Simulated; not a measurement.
Charge transition levels of the Y on the Zr site in ZrSiO₄, term by term

Theory: DFT PBE, scalar-relativistic, plane waves, PAW. Settings: 420 eV cutoff, 2×2×2 k-mesh, Gaussian smearing of 0.01 eV, collinear spin in charge 0 alone.

Host crystal, relaxed:

```yaml
crystal:
  lattice:
    - [-3.33876, 3.33876, 3.01174]
    - [3.33876, -3.33876, 3.01174]
    - [3.33876, 3.33876, -3.01174]
  atoms:
    - { symbol: Zr, position: [0.00000, 0.00000, 0.00000] }
    - { symbol: Zr, position: [0.75000, 0.25000, 0.50000] }
    - { symbol: Si, position: [0.50000, 0.50000, 0.00000] }
    - { symbol: Si, position: [0.25000, 0.75000, 0.50000] }
    - { symbol: O, position: [0.13591, 0.31967, 0.81624] }
    - { symbol: O, position: [0.06967, 0.75342, 0.68376] }
    - { symbol: O, position: [0.06967, 0.38591, 0.31624] }
    - { symbol: O, position: [0.50342, 0.31967, 0.18376] }
    - { symbol: O, position: [0.68033, 0.49658, 0.81624] }
    - { symbol: O, position: [0.61409, 0.93033, 0.68376] }
    - { symbol: O, position: [0.24658, 0.93033, 0.31624] }
    - { symbol: O, position: [0.68033, 0.86409, 0.18376] }
```

The Y on the Zr site was set at (0.000, 0.000, 0.000) of the host cell, in a supercell of 36 sites (403 Å³), relaxed at fixed cell in each charge q, from a start with the atoms near it displaced at random. The host's Kohn–Sham gap is 4.59 eV and its static dielectric constant 13.6 (mean). For each charge: the supercell's free energy over the neutral one with q electrons exchanged at the valence band top, F(q) − F(0) + qE_v; the image-charge term; and the term that aligns the potential far from the defect with the host's.

```csv
q,F(q) − F(0) + qE_v (eV),image charge (eV),alignment (eV)
+1,0.232,0.196,-0.248
0,0.000,0.000,0.000
-1,-0.069,0.196,0.113
```

Task: Add the terms and find the levels between neighbouring charges, ε(q/q′) = [A(q′) − A(q)]/(q − q′), with and without the two corrections.

Result: A(q): 0.180 eV for +1, 0.000 eV for 0, 0.240 eV for -1.
| level | corrected (eV over E_v) | uncorrected (eV) |
| --- | --- | --- |
| (+1/0) | -0.18 | -0.23 |
| (0/-1) | 0.24 | -0.07 |

As a check, a point charge in a simple cubic cell of this volume has q²αe²/(2εL) = 0.204 q² eV (e² = 14.40 eV Å, α = 2.837, L = 7.39 Å); the shape of the real cell and the anisotropy of ε can change it somewhat. The term grows as q², so it pushes donor levels down and acceptor levels up. The program doubts the alignment for q = +1, so levels beside it are uncertain by about that term.

Task: Which of these charges is lowest with the Fermi level at the valence band top, at mid-gap and at the conduction band bottom?

Result: The line A(q) + qE_F that lies lowest gives the charge: 0 at E_F = 0.00 eV, -1 at E_F = 2.30 eV, -1 at E_F = 4.59 eV. (+1/0) falls outside this Kohn–Sham gap, so the change of charge isn't reached within it; the real gap is usually wider and may hold a localised level, while a level that comes from a carrier in the host's bands only marks the band edge and moves with it. In charge +1, 0 the cell has partly filled levels, from a carrier spread over the host's bands, a defect level that the small cell broadens into a band, or a degenerate defect level, so the levels beside it are doubtful. In charge +1 the extra carrier may sit in the host's bands, sampled away from their edge; a term of -0.18 eV would put the level beside it at that edge (it also undoes corrections that don't apply to a spread carrier) and isn't included above. Charges beyond those computed could lie lower near the band edges.

Task: The neutral defect forms at 2.40 eV with atoms taken from and returned to the elements. What are the formation energies at those three Fermi levels, and what share of sites would hold the defect at 1200 K with E_F at mid-gap, if the host still stood at that temperature?

Result: E_f = E_f(0) + A(q) + qE_F = 2.40, 0.34, -1.95 eV. In the dilute limit the share is exp(−E_f/k_BT) = exp(−0.344/0.1034) = 0.036, leaving out degeneracy and vibrational entropy. A negative value marks a Fermi level that can't be reached at these chemical potentials: the defect would form first and pull it back. Both elements stand at their elemental potentials, a limit that the host or competing compounds often put out of reach. The small cell and the narrow Kohn–Sham gap leave errors of tenths of an eV or more, which change the share by orders of magnitude.

Time and hardware: 8 of the runs behind this (inputs of 2 to 36 atoms) needed 1.4 to 89 s of wall time each (median 17 s), on 1 to 4 threads of Intel Xeon 6975P-C (Granite Rapids) or Intel Xeon at 2.5 GHz (Skylake/Cascade Lake), where recorded. Among them: PBE single point, 7.6 s on 4 threads; PBE relaxation (3 runs), 22 to 89 s each on 4 threads. Launch command of the longest: `dft run input.yaml --threads 4 --pin off --max-ram 10240MiB --backend cpu --events-out ev --progress --plain --runs-dir out`. This isn't a like-for-like benchmark. Some machines were shared with other jobs. The program was a development build.
